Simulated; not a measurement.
# CrB: enthalpy under pressure, worked through

Level of theory: DFT r2SCAN, scalar-relativistic, plane waves, PAW. (500 eV cutoff, 16×16×14 k-mesh, Gaussian smearing of 0.10 eV, no spin polarisation)

Starting point, cell and atoms relaxed:

```yaml
crystal:
  lattice:
    - [1.45197, -3.89762, 0.00000]
    - [1.45197, 3.89762, 0.00000]
    - [0.00000, 0.00000, 2.90106]
  atoms:
    - { symbol: Cr, position: [0.85472, 0.14528, 0.75000] }
    - { symbol: Cr, position: [0.14528, 0.85472, 0.25000] }
    - { symbol: B, position: [0.56503, 0.43497, 0.75000] }
    - { symbol: B, position: [0.43497, 0.56503, 0.25000] }
```

Cell and atoms were relaxed at each target pressure within the start's symmetry (Cmcm), at zero temperature; other phases can be more stable under pressure. H = E + PV with P the target; E is the free energy at the smearing used, whose derivative the pressure is, per atom and counted from zero pressure. Spin polarisation was left out, and a magnetic state may lie lower. The mesh named is that at zero pressure; some other pressures ran on another.

| P (GPa) | V (Å³/atom) | E − E0 (meV) | H − H0 (meV) |
| --- | --- | --- | --- |
| 0 | 8.209 | 0.0 | 0.0 |
| 3 | 8.134 | 0.7 | 153.0 |
| 8 | 8.015 | 4.7 | 404.9 |
| 15 | 7.863 | 15.6 | 751.7 |
| 30 | 7.578 | 55.1 | 1474.2 |
| 60 | 7.128 | 179.7 | 2849.2 |

Thermodynamics gives dH/dP = V along a relaxed path. Integrate V over P by the trapezoid rule and compare with the computed enthalpies.

With 1 eV/Å³ = 160.22 GPa, each step adds the mean volume times ΔP / 160.22:
```csv
P (GPa),∫V dP (meV),H − H0 (meV),difference (meV)
3,153.0,153.0,0.0
8,405.0,404.9,0.0
15,751.8,751.7,0.1
30,1474.7,1474.2,0.5
60,2851.6,2849.2,2.4
```

V(P) curves upward, so the trapezoid rule runs high; integrating a smooth curve through the same points (P as a polynomial of degree 4 in ln V) puts that excess at about 2.5 meV at 60 GPa, against the 2.4 meV found.

At 60 GPa, how much of the enthalpy change is stored energy and how much is the PV term?

E rises by 180 meV/atom and PV is 60 × 7.128 / 160.22 = 2670 meV/atom, so PV makes 94 % of ΔH. So between rival structures at high pressure a small difference in volume can outweigh the difference in energy: 1 % of this volume is worth 26.7 meV/atom at this pressure.

What bulk modulus do the lowest pressures give?

From the pressures that the runs reached, -3.00 GPa (8.288 Å³) and 3.00 GPa (8.134 Å³), B = −ΔP/Δln V = 6.00 / 0.0188 = 319 GPa, a mean over that range.

Cost: 7 of the runs behind this (inputs of 4 atoms) needed 2.6 to 3.7 min of wall time each (median 3.4 min), on one thread of Arm Neoverse V1 or Arm Neoverse V2. Of these: r2SCAN cell relaxation, 3.4 min. Launch command: `dft run input.yaml --threads 1 --pin off --max-ram 2560MiB --backend cpu --events-out ev --progress --plain --runs-dir out`. The hosts were shared, and the program was a development build.
